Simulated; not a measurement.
Fe2O3 (Hematite):

```
Fe O
1.0
     2.51900    1.45435    4.59067
    -2.51900    1.45435    4.59067
     0.00000   -2.90869    4.59067
Fe O
4 6
Direct
  0.35530 0.35530 0.35530
  0.14470 0.14470 0.14470
  0.64470 0.64470 0.64470
  0.85530 0.85530 0.85530
  0.55590 0.25000 0.94410
  0.25000 0.94410 0.55590
  0.94410 0.55590 0.25000
  0.44410 0.75000 0.05590
  0.75000 0.05590 0.44410
  0.05590 0.44410 0.75000
```

Alike in all runs: program unnamed; functional PBE; potentials or basis built-in PAW; cutoff 420 eV (not typed: the program's choice for these potentials); k mesh 7 × 7 × 7; occupations fermi-dirac, width 0.05 eV.

The same cell was started in several ways:

```tsv
start	free energy over the lowest (meV/atom)	net moment (μB)	site or absolute moments (μB)	gap
collinear spin, antiferromagnetic start of up to 3 μB	0.0	0.00	Fe +3.35, -3.35; O +0.00	0.57 eV
collinear spin, random start of up to 2.43 μB	102.5	5.96	Fe +3.33, -3.25, +3.34, +1.46; O +0.11, +0.05	-
no spin polarisation	302.5	-	-	none (metal or under the smearing width)
collinear spin, ferromagnetic start of up to 3 μB	192.2	14.09	Fe +2.93; O +0.17	none (metal or under the smearing width)
collinear spin, ferrimagnetic start of up to 3 μB	0.0	0.00	Fe +3.35, -3.35; O +0.00	0.57 eV
```

The spin-polarised runs without a constraint all converged, yet they end up to 192 meV/atom apart: a converged run can sit in a state that isn't the lowest. Allowing spin polarisation gains 302 meV/atom. A still lower state may exist.

Caveats: odd divisions of the mesh miss points on the zone boundary, where band edges often lie, so the gap on the mesh can be too wide (some runs); the magnetic or orbital state may not be the lowest (some runs); semilocal functionals often make such compounds metallic where correlation or magnetic order opens a gap, which also shifts bond lengths (some runs); forces of over 1 eV/Å show positions far from the minimum, so gaps and moduli don't describe the material at rest (some runs); the starting moments weren't kept (some runs).

Run times: 5 timed runs behind this (PBE single point; inputs of 10 atoms) needed 3.9 s to 3.4 min of wall time each (median 23 s), on 4 threads of Intel Xeon Platinum 8259CL (Skylake/Cascade Lake). Launch command: `dft run input.yaml --threads 4 --pin off --max-ram 11264MiB --backend cpu --events-out ev --progress --plain --runs-dir out`. The hosts were shared with other jobs. The program was a development build.
